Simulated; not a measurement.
**LaIrSi3 (LaSi3Ir-type): zero-pressure volume and bulk modulus with r²SCAN + D4**

An exercise on one series of results from a longer session: the logs are not shown, and one member is left open.

Method: DFT r²SCAN + D4, scalar-relativistic, plane waves, PAW.

1 further run of the same task is left out (set aside as unsound or not needed).

## The starting structure

Symmetry: I4mm, No. 107, tetragonal system. The conventional cell has a = 4.273 Å, b = 4.273 Å, c = 9.853 Å, α = 90.00°, β = 90.00°, γ = 90.00°. La (site symmetry 4mm) has 12 Si at 3.14 to 3.36 Å and 5 Ir at 3.38 to 3.40 Å as nearest neighbours. Si (site symmetry 2mm) has 2 Ir at 2.39 Å and 2 Si at 2.59 Å and 4 La at 3.16 to 3.36 Å as nearest neighbours. Si (site symmetry 4mm) has 1 Ir at 2.38 Å and 4 Si at 2.59 Å and 4 La at 3.14 Å as nearest neighbours. Ir (site symmetry 4mm) has 5 Si at 2.38 to 2.39 Å as nearest neighbours.

As a file:

```
CELL_PARAMETERS angstrom
-2.13653 2.13653 4.92637
2.13653 -2.13653 4.92637
2.13653 2.13653 -4.92637
ATOMIC_POSITIONS crystal
La 0.99894 0.99894 0.00000
Si 0.76276 0.26276 0.50000
Si 0.26276 0.76276 0.50000
Si 0.41152 0.41152 0.00000
Ir 0.65351 0.65351 0.00000
```

An earlier run on this cell at PBE gave 2.12 GPa at 17.990 Å³/atom (8×8×8 mesh), metallic.

The first run:

The input, input.yaml:

```yaml
crystal:
  lattice:
    - [-2.1365299758, 2.1365299758, 4.9263703542]
    - [2.1365299758, -2.1365299758, 4.9263703542]
    - [2.1365299758, 2.1365299758, -4.9263703542]
  atoms:
    - { symbol: La, position: [-0.0010556108, -0.0010556108, 0.0] }
    - { symbol: Si, position: [0.7627625296, 0.2627625296, 0.5] }
    - { symbol: Si, position: [0.2627625296, 0.7627625296, 0.5] }
    - { symbol: Si, position: [0.4115155587, 0.4115155587, 0.0] }
    - { symbol: Ir, position: [0.6535149928, 0.6535149928, 0.0] }
basis:
  ecutwfc: 500
  ecutrho_ratio: 4
kpoints:
  mp_grid: { grid: [8, 8, 8] }
hamiltonian:
  xc: r2scan
  dispersion: d4
scf:
  occupations: { method: gaussian, width: 0.05 }
output:
  forces: true
  stress: true
  eigenvalues: true
relax:
  f_tol: 0.02
  max_steps: 40
  cell: { stress_tol: 0.2, fix: [volume] }
```

Started as:

```sh
dft run input.yaml --threads 8 --pin off --max-ram 12288MiB --backend cpu --events-out ev --progress --plain --runs-dir out
```

Steps of the session up to this table: At the given cell; Stepping to 17.918 Å³/atom; Stepping to 17.958 Å³/atom; Volume × 0.98 of the new zero; Volume × 1.02 of the new zero; Volume × 0.96 of the new zero; Volume × 1.04 of the new zero.

One of the session's tables, all rows but one given; the rest of the session is left out.

It belongs to the step «Energy and pressure against volume». 

```
volume (Å³/atom)  energy (meV/atom)  pressure (GPa)
          17.240              12.64            5.87
          17.599               3.04            2.77
          17.958               0.00            0.00
          18.317                  ?               ?
          18.676              10.91           -4.72
```

Q: Estimate the row for volume (Å³/atom) = 18.317 from the others.

Worked estimate for «energy (meV/atom)». A straight line through the neighbours (17.958, 0.00) and (18.676, 10.91) gives 0.00 + (10.91 − 0.00) × (18.317 − 17.958) / (18.676 − 17.958) = 5.46; a parabola fitted to 3 rows on both sides gives 2.62.

**Answer.** energy (meV/atom): 2.82; pressure (GPa): -2.48. In «energy (meV/atom)» the line misses by +2.64 and the parabola by -0.20.

Run times: 8 of the runs behind this (inputs of 5 atoms) needed 13 to 25 s of wall time each (median 21 s), on 8 threads of Arm Neoverse V1. For example: PBE fixed-volume relaxation, 13 s. The hosts were shared, and the program was a development build.
